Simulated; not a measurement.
Crystal: SiC (Moissanite 3C).

```
CELL_PARAMETERS angstrom
0.00000 2.17900 2.17900
2.17900 0.00000 2.17900
2.17900 2.17900 0.00000
ATOMIC_POSITIONS crystal
Si 0.00000 0.00000 0.00000
C 0.75000 0.75000 0.75000
```

Program: an electronic-structure code. Alike in all runs: no spin polarisation; cell as given; smearing fermi-dirac 0.05 eV.

Problem. Order these runs on this cell by their pressure, lowest first.
A. level revPBE0; potentials or basis built-in PAW; k mesh 6 × 6 × 6; cutoff (eV) 420; points for each segment of the path 4
B. level PBE; potentials or basis JTH PAW; k mesh 10 × 10 × 10; cutoff (eV) 780; points for each segment of the path 14
C. level PBE; potentials or basis built-in PAW; k mesh 10 × 10 × 10; cutoff (eV) 250

Solution. A (0.4 GPa), B (2.7 GPa), C (4.9 GPa).

Caveats: the PAW data sets come from PBE, with cores solved anew for the run's functional, which leaves a small shift of forces and pressure (some runs); the thresholds are loose for stress (some runs); the pressure holds a Pulay correction of +16.0 GPa for the finite cutoff (some runs); the cutoff lies under the one recommended for these potentials (some runs).

Wall times with 2 atoms in the input: PBE single point, 0.49 s; PBE band structure, 3.7 s; revPBE0 band structure, 48 s. They ran on 2 threads of Arm Neoverse V1. The times give a sense of scale, and aren't a controlled comparison. The hosts were shared, and the program was a development build.
